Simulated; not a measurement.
# ZnSiAs2: relaxation and set-up runs

Aim: relax ZnSiAs2, then run the references that a scan would need.

Computed with an electronic-structure code (DFT PBE, scalar-relativistic, plane waves, PAW, unless a step's input says otherwise).

**Experimental background.**

A printed reference work, data compilation, original work of 1975 reports, for a bulk crystal of ZnSiAs2 at 300 K: lattice constant a 5.606 ± 0.005 Å; lattice constant c 10.886 ± 0.005 Å.

The runs below are set against these values where they give the same quantity.

### Step 1. Starting point

It takes space group I-42d (No. 122, tetragonal). Conventional cell: a = 5.607 Å, b = 5.607 Å, c = 10.939 Å, α = 90.00°, β = 90.00°, γ = 90.00°. Zn (site symmetry -4) is surrounded by 4 As at 2.45 Å. Si (site symmetry -4) has 4 As at 2.37 Å as nearest neighbours. As (site symmetry 2) is surrounded by 2 Si at 2.37 Å and 2 Zn at 2.45 Å.

Structure file:

```cif
data_structure
_symmetry_space_group_name_H-M 'P 1'
_symmetry_Int_Tables_number 1
_cell_length_a 6.7552
_cell_length_b 6.7552
_cell_length_c 6.7552
_cell_angle_alpha 130.960
_cell_angle_beta 130.960
_cell_angle_gamma 71.877
_cell_volume 171.95
loop_
_atom_site_label
_atom_site_type_symbol
_atom_site_fract_x
_atom_site_fract_y
_atom_site_fract_z
_atom_site_occupancy
Zn1 Zn 0.00000 0.00000 0.00000 1
Zn2 Zn 0.75000 0.25000 0.50000 1
Si1 Si 0.50000 0.50000 0.00000 1
Si2 Si 0.25000 0.75000 0.50000 1
As1 As 0.87500 0.86221 0.48721 1
As2 As 0.13779 0.62500 0.01279 1
As3 As 0.61221 0.12500 0.98721 1
As4 As 0.37500 0.38779 0.51279 1
```

Source of the structure: the Materials Project (structure only).

### Step 2. Quick check of gap, pressure and forces

input.yaml reads:

```yaml
crystal:
  lattice:
    - [-2.8034814401, 2.8034814401, 5.4693400406]
    - [2.8034814401, -2.8034814401, 5.4693400406]
    - [2.8034814401, 2.8034814401, -5.4693400406]
  atoms:
    - { symbol: Zn, position: [0.0, 0.0, 0.0] }
    - { symbol: Zn, position: [0.75, 0.25, 0.5] }
    - { symbol: Si, position: [0.5, 0.5, 0.0] }
    - { symbol: Si, position: [0.25, 0.75, 0.5] }
    - { symbol: As, position: [0.875, 0.86220828, 0.48720828] }
    - { symbol: As, position: [0.13779172, 0.625, 0.01279172] }
    - { symbol: As, position: [0.61220828, 0.125, 0.98720828] }
    - { symbol: As, position: [0.375, 0.38779172, 0.51279172] }
basis:
  ecutwfc: 520.0
kpoints:
  mp_grid: { grid: [4, 4, 4] }
hamiltonian:
  xc: pbe
scf:
  occupations: { method: gaussian, width: 0.1 }
output:
  forces: true
  stress: true
  eigenvalues: true
```

Run with:

```sh
> dft run input.yaml --threads 2 --pin off --max-ram 4096MiB --backend cpu --events-out ev --progress --plain --runs-dir out
```

Log:

```text
Warning: RAYON_NUM_THREADS=2 ignored (pool sized by the plan → 2); use --threads N
Engine: dft, aarch64-unknown-linux-gnu
Pseudopotentials: kind: paw
Pseudopotential: Zn, paw, valence charge 12, recommended cutoff 420 eV (normal), Zn.paw
Pseudopotential: Si, paw, valence charge 4, recommended cutoff 420 eV (normal), Si.paw
Pseudopotential: As, paw, valence charge 15, recommended cutoff 420 eV (normal), As.paw
Functional definition: PBE
  parameter kappa = 0.804
  parameter beta = 0.06672455060314922
  exchange = pbe_x(kappa = kappa, mu = beta*pi^2/3)
  correlation = pbe_c(beta = beta)
Crystal: 8 atoms, lattice volume = 171.945 Å³
Basis set: ecut = 520 eV, 4653 PW (Γ), exchange–correlation on 108×108×108 points (8 copies of the dense FFT grid, shifted against one another)
Bands: 56, of which v1, the nominal top of the filled ones, is band 46 counted from 1 (45 counted from 0)
Symmetry: 8 space group operations
Space group: I-42d (ITA 122), of the structure as read, at distance tolerance 5.6e-5 Å
k-points: 13 of 64 (time reversal used)
Non-local potential: Zn, projectors of the file, l = 0: 2, l = 1: 2, l = 2: 3, l = 3: 1
Non-local potential: Si, projectors of the file, l = 0: 2, l = 1: 2, l = 2: 2
Non-local potential: As, projectors of the file, l = 0: 2, l = 1: 2, l = 2: 3, l = 3: 1
PAW form: soft (Blöchl's): semilocal exchange-correlation on the pseudo side does not see the compensation charge
PAW one-centre angular grid: Zn, 590 points (default); XC on 64 Gauss nodes
PAW one-centre angular grid: Si, 110 points (default); XC on 64 Gauss nodes
PAW one-centre angular grid: As, 590 points (default); XC on 64 Gauss nodes
Initial density: superposition of atomic densities (neutral atoms: chi_scale 0, normalization atom), corrected by the library's trained network
Initial wavefunctions: pseudopotential atomic-orbital guess
Functional: x = pbe(κ = 0.804, μ = 0.2195149727645171), c = pbe(β = 0.06672455060314922)
SCF iter   1: F=—  HF=-27335.782522 eV  |F-HF|=—  |Δ(HF+E_count)|=         —  Δρ=1.03e-3  dr2=1.72e-3  ethr=1.77e-3  ⟨swp⟩=7.5  Hψ=3033  notcnv=0
preconditioner: auto → Resta (q_TF=auto, 2.458 Å⁻¹)  ε∞=5.5  [insulator: Δε(μ)=1.130 eV  Ē_g=9.592 eV  σ=0.100 eV  W_gap=1.00  n_scr=36 (ndim 8)  ℏωp=20.4 eV  f_vac=0.029  D(μ)=0.00/eV (n_scr^D=0)  ε∞_Penn≈5.5]
SCF iter   2: F=—  HF=-27335.781589 eV  |F-HF|=—  |Δ(HF+E_count)|=   9.33e-4  Δρ=5.82e-4  dr2=5.49e-4  ethr=1.87e-6  ⟨swp⟩=2.0  Hψ=1442  notcnv=0
SCF iter   3: F=—  HF=-27335.781668 eV  |F-HF|=—  |Δ(HF+E_count)|=   7.89e-5  Δρ=2.62e-4  dr2=8.31e-5  ethr=5.96e-7  ⟨swp⟩=2.0  Hψ=1280  notcnv=0
automatic band count: iteration 3 solves 55 bands in place of 56: the levels show a gap, and the empty bands left out lie too high to hold charge; the band table lists the bands solved (type scf.n_extra_bands for more)
SCF iter   4: F=—  HF=-27335.781632 eV  |F-HF|=—  |Δ(HF+E_count)|=   3.66e-5  Δρ=9.62e-5  dr2=1.81e-5  ethr=9.04e-8  ⟨swp⟩=2.0  Hψ=1280  notcnv=0
SCF iter   5: F=—  HF=-27335.781639 eV  |F-HF|=—  |Δ(HF+E_count)|=   7.41e-6  Δρ=9.76e-5  dr2=1.26e-5  ethr=1.96e-8  ⟨swp⟩=2.0  Hψ=1280  notcnv=0
SCF iter   6: F=—  HF=-27335.781635 eV  |F-HF|=—  |Δ(HF+E_count)|=   3.79e-6  Δρ=2.40e-5  dr2=1.49e-6  ethr=1.37e-8  ⟨swp⟩=2.7  Hψ=1184  notcnv=0
SCF iter   7: F=-27335.781637 eV  HF=-27335.781637 eV  |F-HF|=9.97e-8  |Δ(HF+E_count)|=   1.41e-6  Δρ=6.15e-6  dr2=5.13e-8  ethr=1.09e-10  ⟨swp⟩=6.7  Hψ=3322  notcnv=0
SCF 1 converged in 7 iterations: F = -27335.781637 eV  dr2 = 5.13e-8
SCF converged after 7 iterations
Free energy (F): -27335.781637 eV
Harris-Foulkes:  -27335.781637 eV  (|F-HF|=9.97e-8)
Internal energy: -27335.781637 eV  (E = F + TS)
E sigma→0 (E₀):  -27335.781637 eV
Fermi energy:    8.512212 eV
--- Per-component energies (eV) ---
  E_band       = -987.843546
  E_kinetic    = 757.680942
  E_local      = -11746.354589  (includes V_loc(G=0)·N_el)
  E_nonlocal   = -1405.881575
  E_hartree    = 5895.263009
  E_xc         = -703.165887
  E_vxc        = -516.554179  (∫ρ·V_xc dr)
  E_paw        = -12019.838676  (= ΣΔE_a)
  E_vpaw       = 132.736050  (= ΣTr[D̂ρ^β])
  E_aug_tail   = 0.000029  (compensation charges beyond the density's cutoff)
  E_ewald      = -8113.484890
  E_smearing   = -0.000000  (= −TS)
  E_closure    = -0.000000  (closes the sum)
  Σ components = -27335.781637   (vs F -27335.781637, Δ=0.00e0)
--- Forces (eV/Å), atoms counted from 1 ---
  atom   1  Zn     0.00000000     0.00000000    -0.00000000
  atom   2  Zn     0.00000000     0.00000000    -0.00000000
  atom   3  Si     0.00000000     0.00000000    -0.00000000
  atom   4  Si     0.00000000    -0.00000000    -0.00000000
  atom   5  As     0.03371065     0.00000000     0.00000000
  atom   6  As    -0.00000000    -0.03371065     0.00000000
  atom   7  As    -0.00000000     0.03371065     0.00000000
  atom   8  As    -0.03371065    -0.00000000     0.00000000
  max |Σ_I F_I| component: 6.83e-17 eV/Å
--- Stress (GPa, compression-positive) ---
        2.325812       0.000000       0.000000
        0.000000       2.325812       0.000000
        0.000000       0.000000       2.204449
  P = ⅓ Tr σ = 2.2854 GPa (22.854 kbar)
--- Band table (eV; the first three rows and the last of 13) ---
  k-point 0: bands = ["-27.2817", "-27.2804", "-27.2799", "-27.2799", "-27.2789", "-27.2789", "-27.2781", "-27.2781", "-27.2239", "-27.2230", "-27.2228", "-27.2228", "-27.2007", "-27.2001", "-27.1989", "-27.1989", "-27.1870", "-27.1869", "-27.1869", "-27.1869", "-5.1974", "-2.7702", "-2.7702", "-2.7593", "-0.6055", "0.9906", "1.0290", "1.0290", "1.0682", "1.1488", "1.1551", "1.1697", "1.2609", "1.2609", "1.2647", "1.4814", "3.0876", "3.7536", "3.7536", "3.9975", "4.3801", "5.5464", "5.5464", "7.8144", "7.8144", "7.9454", "9.0793", "9.1060", "9.6747", "10.9100", "10.9100", "11.1608", "12.7061", "12.7061", "12.8559"]
  k-point 1: bands = ["-27.2813", "-27.2804", "-27.2800", "-27.2799", "-27.2789", "-27.2789", "-27.2783", "-27.2783", "-27.2237", "-27.2230", "-27.2229", "-27.2229", "-27.2003", "-27.1999", "-27.1993", "-27.1992", "-27.1872", "-27.1871", "-27.1867", "-27.1867", "-4.8168", "-3.2633", "-3.0677", "-2.8220", "-0.1344", "0.7927", "1.0050", "1.0261", "1.0906", "1.1059", "1.1224", "1.1690", "1.1934", "1.2542", "1.3080", "1.5504", "2.8155", "3.6022", "4.3476", "4.6898", "4.8528", "5.1619", "5.9166", "6.3258", "6.7249", "7.6138", "9.7449", "10.1809", "10.6377", "11.4184", "11.6189", "11.6924", "12.3545", "12.3639", "12.7066"]
  k-point 2: bands = ["-27.2807", "-27.2807", "-27.2800", "-27.2800", "-27.2789", "-27.2789", "-27.2784", "-27.2784", "-27.2232", "-27.2232", "-27.2230", "-27.2230", "-27.1998", "-27.1998", "-27.1995", "-27.1995", "-27.1872", "-27.1872", "-27.1866", "-27.1866", "-3.9769", "-3.9769", "-3.1782", "-3.1782", "0.5182", "0.5182", "1.0169", "1.0169", "1.1137", "1.1137", "1.1453", "1.1453", "1.1727", "1.1727", "1.2901", "1.2901", "2.8105", "2.8105", "4.2594", "4.2594", "6.0692", "6.0692", "6.8082", "6.8082", "7.3058", "7.3058", "9.1802", "9.1802", "10.6663", "10.6663", "11.6841", "11.6841", "12.1316", "12.1316", "13.8005"]
  k-point 12: bands = ["-27.2816", "-27.2816", "-27.2792", "-27.2792", "-27.2789", "-27.2789", "-27.2784", "-27.2784", "-27.2234", "-27.2234", "-27.2228", "-27.2228", "-27.2005", "-27.2005", "-27.1989", "-27.1989", "-27.1869", "-27.1869", "-27.1869", "-27.1869", "-4.3235", "-4.3235", "-2.7999", "-2.7999", "0.4625", "0.4625", "1.0494", "1.0494", "1.0671", "1.0671", "1.1502", "1.1502", "1.1933", "1.1933", "1.4294", "1.4294", "4.0311", "4.0311", "4.3961", "4.3961", "5.4872", "5.4872", "6.0113", "6.0113", "6.7521", "6.7521", "9.2720", "9.2720", "9.4470", "9.4470", "10.2946", "10.2946", "11.3946", "11.3946", "14.0709"]
```

It took 6.3 s on 2 threads of Arm Neoverse V2, shared host; peak memory 0.55 GiB.

From the probe: pressure 2.3 GPa, largest force 0.03 eV/Å, gap on this mesh 1.13 eV. The gap decides the next run's mesh: 8×8×8 points and a smearing of 0.02 eV.

(Continued in part 2 of 3.)
